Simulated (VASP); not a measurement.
# SnS2 in VASP: a series of runs

One slab, SnS2, is run at these levels: PBEsol; tasks: single point.

Program: VASP 6.6.1. These are calculated values, not measurements. Logs are shortened: lines on timing, memory, paths and dates and some standing lists are left out, and cuts for length are marked.

### Step 1. The structure

The cell holds a slab with vacuum, 3 atoms: a = 3.639 Å, b = 3.639 Å, c = 14.934 Å, α = 90.00°, β = 90.00°, γ = 120.00°.

### Step 2. Single point, PBEsol

INCAR

```
SYSTEM = SnS2
  ALGO = Normal
  DIPOL = 0.5 0.5 0.500
  EDIFF = 1E-7
  ENCUT = 400
  GGA = PS
  IDIPOL = 3
  ISIF = 2
  ISMEAR = 0
  LASPH = .True.
  LCHARG = .False.
  LDIPOL = .True.
  LREAL = .False.
  LVACPOTAV = .True.
  LVHAR = .True.
  LWAVE = .False.
  NBANDS = 24
  NELM = 120
  PREC = Accurate
  SIGMA = 0.05
```

KPOINTS

```
k-points
0
Gamma
  7 7 1
  0 0 0
```

POSCAR

```
SnS2
1.0
    3.6390000000      0.0000000000      0.0000000000
   -1.8195000000      3.1514664400      0.0000000000
    0.0000000000      0.0000000000     14.9340000000
S Sn
2 1
Direct
    0.6666666667      0.3333333333      0.4017677782
    0.3333333333      0.6666666667      0.5982322218
    0.0000000000      0.0000000000      0.5000000000
```

Potentials or basis: VASP PAW PBE potentials, release 64 (S, Sn_d).

Launch:

```sh
$ cat potpaw_PBE.64/S/POTCAR potpaw_PBE.64/Sn_d/POTCAR > POTCAR
$ mpirun -np 1 vasp_std > vasp.out
```

OUTCAR:

```text
SYSTEM = SnS2
   EDIFF = 1E-7
   ENCUT = 400
   GGA = PS
   ISIF = 2
   ISMEAR = 0
   LASPH = .True.
   LREAL = .False.
   NELM = 120
   PREC = Accurate

 Found      8 irreducible k-points:

 Following reciprocal coordinates:
            Coordinates               Weight
  0.000000  0.000000  0.000000      1.000000
  0.142857 -0.000000  0.000000      6.000000
  0.285714  0.000000  0.000000      6.000000
  0.428571 -0.000000  0.000000      6.000000
  0.142857  0.142857  0.000000      6.000000
  0.285714  0.142857  0.000000     12.000000
   k-points           NKPTS =      8   k-points in BZ     NKDIM =      8   number of bands    NBANDS=     24
   number of dos      NEDOS =    301   number of ions     NIONS =      3
   total plane-waves  NPLWV =  56448
   dimension x,y,z NGX =    24 NGY =   24 NGZ =   98
   dimension x,y,z NGXF=    48 NGYF=   48 NGZF=  196
   ions per type =               2   1
   NGX,Y,Z   is equivalent  to a cutoff of  10.96, 10.96, 10.91 a.u.
   NGXF,Y,Z  is equivalent  to a cutoff of  21.93, 21.93, 21.82 a.u.
 SYSTEM =  SnS2
   PREC   = accura    normal or accurate (medium, high low for compatibility)
   ISTART =      0    job   : 0-new  1-cont  2-samecut
   ICHARG =      2    charge: 1-file 2-atom 10-const
   ISPIN  =      1    spin polarized calculation?
   LNONCOLLINEAR =      F non collinear calculations
   LSORBIT =      F    spin-orbit coupling
   LASPH  =      T    aspherical Exc in radial PAW
   ENCUT  =  400.0 eV  29.40 Ry    5.42 a.u.   5.93  5.93 24.35*2*pi/ulx,y,z
   NELM   =    120;   NELMIN=  2; NELMDL= -5     # of ELM steps
   EDIFF  = 0.1E-06   stopping-criterion for ELM
   LREAL  =      F    real-space projection
   EDIFFG = 0.1E-05   stopping-criterion for IOM
   NSW    =      0    number of steps for IOM
   IBRION =     -1    ionic relax: 0-MD 1-quasi-New 2-CG
   NFREE  =      0    steps in history (QN), initial steepest desc. (CG)
   ISIF   =      2    stress and relaxation
   ISYM   =      2    0-nonsym 1-usesym 2-fastsym
   POTIM  = 0.5000    time-step for ionic-motion
   TEBEG  =    0.0;   TEEND  =   0.0 temperature during run
   PSTRESS=    0.0 pullay stress
   NELECT =      26.0000    total number of electrons
   NUPDOWN=      -1.0000    fix difference up-down
   EMIN   =  10.00;   EMAX   =-10.00  energy-range for DOS
   EFERMI =   0.00;   METHOD = LEGACY
   ISMEAR =     0;   SIGMA  =   0.05  broadening in eV -4-tet -1-fermi 0-gaus
   EFERMI_NEDOS =   21; number of points for ismear=-14 and -15
   IALGO  =     38    algorithm
   IMIX   =      4    mixing-type and parameters
     AMIX     =   0.40;   BMIX     =  1.00
     AMIX_MAG =   1.60;   BMIX_MAG =  1.00
  volume/ion in A,a.u.               =      57.09       385.25
  Fermi-wavevector in a.u.,A,eV,Ry     =   0.873325  1.650344 10.377105  0.762696
  Thomas-Fermi vector in A             =   1.992699
   LORBIT       =      0    0 simple, 1 ext, 2 COOP (PROOUT), +10 PAW based schemes
   GGA     = PS    functional components
   LHFCALC =     F    Hartree Fock is set to
   AEXX    =    0.0000 exact exchange contribution
   IVDW    =     0    specifies the selected vdW correction
   LEPSILON=     F    determine dielectric tensor
   LRPA    =     F    only Hartree local field effects (RPA)
 non-spin polarized calculation
 Gauss-broadening in eV      SIGMA  =   0.05
  energy-cutoff  :      400.00
  volume of cell :      171.27
 maximum number of plane-waves:      3140
 NGX is ok and might be reduce to    24
   NGX = 11   NGY = 11   NGZ = 49

 dipolmoment           0.000000      0.000000      0.000000 electrons x Angstroem

 number of electron      26.0000005 magnetization

 dipolmoment           0.000000      0.000000     -0.000000 electrons x Angstroem

 Free energy of the ion-electron system (eV)
  ---------------------------------------------------
  ext. energy  EPLUGINS =         0.00000000
  ---------------------------------------------------
  free energy    TOTEN  =       -14.23907351 eV

  energy without entropy =      -14.23907351  energy(sigma->0) =      -14.23907351

 E-fermi :  -2.0344     XC(G=0):  -4.5093

 val. band max:       -2.2948477389   @ k =   0.1429  -0.0000   0.0000
 cond. band min:      -0.6384495243   @ k =   0.4286  -0.0000   0.0000
 fundamental gap:      1.6563982146
 Fermi energy:        -2.0343660333

 k-point     1 :       0.0000    0.0000    0.0000
  band No.  band energies     occupation
      1     -22.9865      2.00000
      2     -22.9865      2.00000
      3     -22.9410      2.00000
      4     -22.9119      2.00000
      5     -22.9119      2.00000
      6     -15.9049      2.00000
[... 16 lines left out ...]
     23       7.2722      0.00000
     24       7.5738      0.00000

 k-point     2 :       0.1429   -0.0000    0.0000
  band No.  band energies     occupation
      1     -23.0001      2.00000
      2     -22.9744      2.00000
      3     -22.9318      2.00000
      4     -22.9195      2.00000
      5     -22.9106      2.00000
      6     -15.6733      2.00000
[... 16 lines left out ...]
     23       7.4992      0.00000
     24       7.6150      0.00000

 k-point     3 :       0.2857    0.0000    0.0000
  band No.  band energies     occupation
      1     -23.0358      2.00000
      2     -22.9563      2.00000
      3     -22.9398      2.00000
      4     -22.9029      2.00000
      5     -22.8984      2.00000
      6     -15.0195      2.00000
[... 16 lines left out ...]
     23       7.9556      0.00000
     24       8.5735      0.00000

 k-point     4 :       0.4286   -0.0000    0.0000
  band No.  band energies     occupation
      1     -23.0663      2.00000
      2     -22.9519      2.00000
      3     -22.9514      2.00000
      4     -22.8823      2.00000
      5     -22.8782      2.00000
      6     -14.1721      2.00000
[... 16 lines left out ...]
     23       8.7824      0.00000
     24       9.4343      0.00000

 k-point     5 :       0.1429    0.1429    0.0000
  band No.  band energies     occupation
      1     -23.0186      2.00000
      2     -22.9675      2.00000
      3     -22.9292      2.00000
      4     -22.9201      2.00000
      5     -22.8989      2.00000
      6     -15.2279      2.00000
[... 16 lines left out ...]
     23       7.8845      0.00000
     24       7.9488      0.00000

 k-point     6 :       0.2857    0.1429    0.0000
  band No.  band energies     occupation
      1     -23.0436      2.00000
      2     -22.9653      2.00000
      3     -22.9389      2.00000
      4     -22.9039      2.00000
      5     -22.8798      2.00000
      6     -14.4446      2.00000
[... 16 lines left out ...]
     23       8.4120      0.00000
     24       8.7019      0.00000

 [... further k-points ...]

------------------------ aborting loop because EDIFF is reached ----------------------------------------

  FORCE on cell =-STRESS in cart. coord.  units (eV):
  Direction    XX          YY          ZZ          XY          YZ          ZX
  --------------------------------------------------------------------------------------
  -------------------------------------------------------------------------------------
  Total        0.2510877      0.2510877      0.2901239      0.0000000      0.0000000      0.0000000
  in kB        2.3489036      2.3489036      2.7140838      0.0000000      0.0000000      0.0000000
  external PRESSURE =       2.4706304 kB  Pullay stress =       0.0000000 kB

 VOLUME and BASIS-vectors are now :
 -----------------------------------------------------------------------------
  energy-cutoff  :      400.00
  volume of cell :      171.27
      direct lattice vectors                 reciprocal lattice vectors
     3.639000000  0.000000000  0.000000000     0.274800769  0.158656298  0.000000000
    -1.819500000  3.151466440  0.000000000     0.000000000  0.317312597  0.000000000
     0.000000000  0.000000000 14.934000000     0.000000000  0.000000000  0.066961296

 POSITION                                       TOTAL-FORCE (eV/Angst)
 -----------------------------------------------------------------------------------
      1.81950      1.05049      6.00000         0.000000      0.000000     -0.107469
     -0.00000      2.10098      8.93400        -0.000000     -0.000000      0.107469
      0.00000      0.00000      7.46700        -0.000000      0.000000      0.000000
 -----------------------------------------------------------------------------------
    total drift:                               -0.000000     -0.000000      0.000000

  FREE ENERGIE OF THE ION-ELECTRON SYSTEM (eV)
  ---------------------------------------------------
  free  energy   TOTEN  =       -14.2390735123 eV

  energy  without entropy=      -14.2390735123  energy(sigma->0) =      -14.23907351

 vacuum level on the upper side and lower side of the slab         4.440         4.440
```

Wall time 17 s (1 thread of AMD EPYC 9R45 (Zen 5), shared host); peak memory 0.19 GiB.

The run converged, but some of its settings lie outside the range that counts as converged, so its numbers aren't taken as properties of the slab.

What came out:

| Quantity | Value |
| --- | --- |
| Free energy | -14.2391 eV |
| Largest force | 0.107 eV/Å |
| Band gap on the k mesh | 1.66 eV, indirect (least direct gap 1.91 eV) |
| Ionisation potential of the upper face | 6.73 eV |

Caveat: the PAW data sets were made with another functional, which shifts forces and pressure a little; spin-orbit coupling is left out, which moves the levels of the heavy elements.

### Step 3. Single point, PBEsol

INCAR: that of step 2 with these lines changed.

```diff
@@ -19,2 +19,2 @@
   PREC = Accurate
-  SIGMA = 0.05
+  SIGMA = 0.02
```

KPOINTS is that of step 2.

POSCAR is that of step 2.

Potentials or basis: VASP PAW PBE potentials, release 64 (S, Sn_d).

Launch:

```sh
$ cat potpaw_PBE.64/S/POTCAR potpaw_PBE.64/Sn_d/POTCAR > POTCAR
$ mpirun -np 1 vasp_std > vasp.out
```

Run time: 17 s. Hardware: 1 thread of AMD EPYC 9R45 (Zen 5), shared host; peak memory 0.19 GiB.

These settings aren't checked as converged: the numbers below hold their error.

Results:

| Item | Value |
| --- | --- |
| Free energy | -14.2391 eV |
| Largest force | 0.107 eV/Å |
| Band gap on the k mesh | 1.66 eV, indirect (least direct gap 1.91 eV) |
| Ionisation potential of the upper face | 6.73 eV |

Caveat: the PAW data sets were made with another functional, which shifts forces and pressure a little; spin-orbit coupling is left out, which moves the levels of the heavy elements.

### Step 4. Single point, PBEsol

This run uses another cell than the first one, of 41.80 Å³/atom, 0.732 times its volume.

INCAR: that of step 3 with these lines changed.

```diff
@@ -19,2 +19,2 @@
   PREC = Accurate
-  SIGMA = 0.02
+  SIGMA = 0.05
```

KPOINTS

```
k-points
0
Gamma
  9 9 1
  0 0 0
```

POSCAR

```
SnS2
1.0
    3.6390000000      0.0000000000      0.0000000000
   -1.8195000000      3.1514664400      0.0000000000
    0.0000000000      0.0000000000     10.9340000000
S Sn
2 1
Direct
    0.6666666667      0.3333333333      0.3658313517
    0.3333333333      0.6666666667      0.6341686483
    0.0000000000      0.0000000000      0.5000000000
```

Launch:

```sh
$ cat potpaw_PBE.64/S/POTCAR potpaw_PBE.64/Sn_d/POTCAR > POTCAR
$ mpirun -np 1 vasp_std > vasp.out
```

Run time: 17 s. Hardware: 1 thread of AMD EPYC 9R45 (Zen 5), shared host; peak memory 0.16 GiB.

These settings aren't checked as converged: the numbers below hold their error.

Results:

```yaml
Free_energy: -14.2412 eV
Largest_force: 0.109 eV/Å
Band_gap_on_the_k_mesh: 1.62 eV, indirect (least direct gap 1.88 eV)
Ionisation_potential_of_the_upper_face: 6.73 eV
```

Caveat: the PAW data sets were made with another functional, which shifts forces and pressure a little; spin-orbit coupling is left out, which moves the levels of the heavy elements.

### Step 5. Single point, PBEsol

This run uses another cell than the first one, of 49.44 Å³/atom, 0.866 times its volume.

INCAR is that of step 4.

KPOINTS is that of step 4.

POSCAR

```
SnS2
1.0
    3.6390000000      0.0000000000      0.0000000000
   -1.8195000000      3.1514664400      0.0000000000
    0.0000000000      0.0000000000     12.9340000000
S Sn
2 1
Direct
    0.6666666667      0.3333333333      0.3865780114
    0.3333333333      0.6666666667      0.6134219886
    0.0000000000      0.0000000000      0.5000000000
```

Potentials or basis: VASP PAW PBE potentials, release 64 (S, Sn_d).

Launch:

```sh
$ cat potpaw_PBE.64/S/POTCAR potpaw_PBE.64/Sn_d/POTCAR > POTCAR
$ mpirun -np 1 vasp_std > vasp.out
```

OUTCAR:

```text
SYSTEM = SnS2
   EDIFF = 1E-7
   ENCUT = 400
   GGA = PS
   ISIF = 2
   ISMEAR = 0
   LASPH = .True.
   LREAL = .False.
   NELM = 120
   PREC = Accurate

 Found     12 irreducible k-points:

 Following reciprocal coordinates:
            Coordinates               Weight
  0.000000  0.000000  0.000000      1.000000
  0.111111  0.000000  0.000000      6.000000
  0.222222 -0.000000  0.000000      6.000000
  0.333333  0.000000  0.000000      6.000000
  0.444444 -0.000000  0.000000      6.000000
  0.111111  0.111111  0.000000      6.000000
[... 248 lines left out ...]
  -------------------------------------------------------------------------------------
  Total        0.2400860      0.2400860      0.2934658     -0.0000000      0.0000000      0.0000000
  in kB        2.5932824      2.5932824      3.1698633     -0.0000000      0.0000000      0.0000000
  external PRESSURE =       2.7854760 kB  Pullay stress =       0.0000000 kB

 VOLUME and BASIS-vectors are now :
 -----------------------------------------------------------------------------
  energy-cutoff  :      400.00
  volume of cell :      148.33
      direct lattice vectors                 reciprocal lattice vectors
     3.639000000  0.000000000  0.000000000     0.274800769  0.158656298  0.000000000
    -1.819500000  3.151466440  0.000000000     0.000000000  0.317312597  0.000000000
     0.000000000  0.000000000 12.934000000     0.000000000  0.000000000  0.077315602

 POSITION                                       TOTAL-FORCE (eV/Angst)
 -----------------------------------------------------------------------------------
      1.81950      1.05049      5.00000         0.000000      0.000000     -0.109831
     -0.00000      2.10098      7.93400        -0.000000     -0.000000      0.109831
      0.00000      0.00000      6.46700         0.000000      0.000000      0.000000
 -----------------------------------------------------------------------------------
    total drift:                                0.000000      0.000000     -0.000000

  FREE ENERGIE OF THE ION-ELECTRON SYSTEM (eV)
  ---------------------------------------------------
  free  energy   TOTEN  =       -14.2413431214 eV

  energy  without entropy=      -14.2413431214  energy(sigma->0) =      -14.24134312

 vacuum level on the upper side and lower side of the slab         5.128         5.128
```

OSZICAR:

```text
N       E                     dE             d eps       ncg     rms          rms(c)
DAV:   1     0.195234902101E+03    0.19523E+03   -0.10416E+04   576   0.855E+02
DAV:   2     0.982540087397E+01   -0.18541E+03   -0.17611E+03   664   0.257E+02
DAV:   3    -0.138651242306E+02   -0.23691E+02   -0.23524E+02   776   0.957E+01
DAV:   4    -0.146902428022E+02   -0.82512E+00   -0.82469E+00   680   0.208E+01
DAV:   5    -0.147197601448E+02   -0.29517E-01   -0.29517E-01   880   0.368E+00    0.856E+00
DAV:   6    -0.142819115681E+02    0.43785E+00   -0.76943E-01   856   0.871E+00    0.589E+00
DAV:   7    -0.142511336600E+02    0.30778E-01   -0.35113E-01   768   0.365E+00    0.872E-01
DAV:   8    -0.142411630361E+02    0.99706E-02   -0.56580E-02   824   0.211E+00    0.633E-01
DAV:   9    -0.142412047456E+02   -0.41709E-04   -0.43255E-03   656   0.365E-01    0.149E-01
DAV:  10    -0.142411816383E+02    0.23107E-04   -0.40332E-04   752   0.146E-01    0.992E-02
DAV:  11    -0.142411657906E+02    0.15848E-04   -0.11403E-04   680   0.565E-02    0.181E-02
DAV:  12    -0.142411816749E+02   -0.15884E-04   -0.60699E-06   712   0.143E-02    0.255E-02
DAV:  13    -0.142412620423E+02   -0.80367E-04   -0.24236E-05   616   0.215E-02    0.178E-02
DAV:  14    -0.142412869050E+02   -0.24863E-04   -0.21681E-06   680   0.792E-03    0.500E-03
DAV:  15    -0.142413431290E+02   -0.56224E-04   -0.57326E-06   592   0.113E-02    0.101E-02
DAV:  16    -0.142413431214E+02    0.76138E-08   -0.28174E-07   696   0.356E-03
   1 F= -.14241343E+02 E0= -.14241343E+02  d E =-.426486E-11
```

Run time: 22 s. Hardware: 1 thread of AMD EPYC 9R45 (Zen 5), shared host; peak memory 0.17 GiB.

These settings aren't checked as converged: the numbers below hold their error.

What came out:

```yaml
Free_energy: -14.2413 eV
Largest_force: 0.110 eV/Å
Band_gap_on_the_k_mesh: 1.62 eV, indirect (least direct gap 1.88 eV)
Ionisation_potential_of_the_upper_face: 6.74 eV
```

Caveat: the PAW data sets were made with another functional, which shifts forces and pressure a little; spin-orbit coupling is left out, which moves the levels of the heavy elements.

### Step 6. Single point, PBEsol

INCAR is that of step 5.

KPOINTS is that of step 5.

POSCAR

```
SnS2
1.0
    3.6390000000      0.0000000000      0.0000000000
   -1.8195000000      3.1514664400      0.0000000000
    0.0000000000      0.0000000000     14.9340000000
S Sn
2 1
Direct
    0.6666666667      0.3333333333      0.4017677782
    0.3333333333      0.6666666667      0.5982322218
    0.0000000000      0.0000000000      0.5000000000
```

Potentials or basis: VASP PAW PBE potentials, release 64 (S, Sn_d).

Launch:

```sh
$ cat potpaw_PBE.64/S/POTCAR potpaw_PBE.64/Sn_d/POTCAR > POTCAR
$ mpirun -np 1 vasp_std > vasp.out
```

Run time: 35 s. Hardware: 1 thread of AMD EPYC 9R45 (Zen 5), shared host; peak memory 0.19 GiB.

The run converged, but some of its settings lie outside the range that counts as converged, so its numbers aren't taken as properties of the slab.

Results:

* Free energy: -14.2411 eV
* Largest force: 0.110 eV/Å
* Band gap on the k mesh: 1.62 eV, indirect (least direct gap 1.88 eV)
* Ionisation potential of the upper face: 6.75 eV

Caveat: the PAW data sets were made with another functional, which shifts forces and pressure a little; spin-orbit coupling is left out, which moves the levels of the heavy elements.
